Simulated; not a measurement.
# As as a substitutional atom in several crystals

Calculated with a plane-wave PAW code (scalar-relativistic, PAW set soft_2), not measured. Atoms are relaxed in small periodic supercells at the host's cell. Distances are those to the atoms of the nearest element, out to 1.25 times the shortest (mean and range); atoms of other elements can lie among them. They are left out where the atom moved off its site or the cell is too small to hold the shell. Moments under 0.05 μB aren't shown.

```tsv
host	gap of the host (eV)	method	host atoms	nearest element, host → defect (Å)
SiC (group 216), on Si	1.2	PBEsol	32	4 C: 1.89 → 1.93
SiC (group 216), on C	1.2	PBEsol	32	?
Si (group 227), on Si	0.6	PBE	32	4 Si: 2.37 → 2.44
Si (group 227), on Si	0.5	PBEsol	32	4 Si: 2.35 → 2.42
```

Task: Fill in the withheld row.

Result: nearest element, host → defect (Å): 4 Si: 1.89 → 2.20.

Caveats: atoms kept the symmetry of the start, so a distorted state could lie lower; the neutral cell holds a carrier in a band of the host; small cells.

Cost: 24 of the runs behind this took 0.82 to 27 s of wall time each (median 2.4 s), on 8 threads of various AMD EPYC and Arm Neoverse processors. The machines were shared with other jobs. The program was a development build.
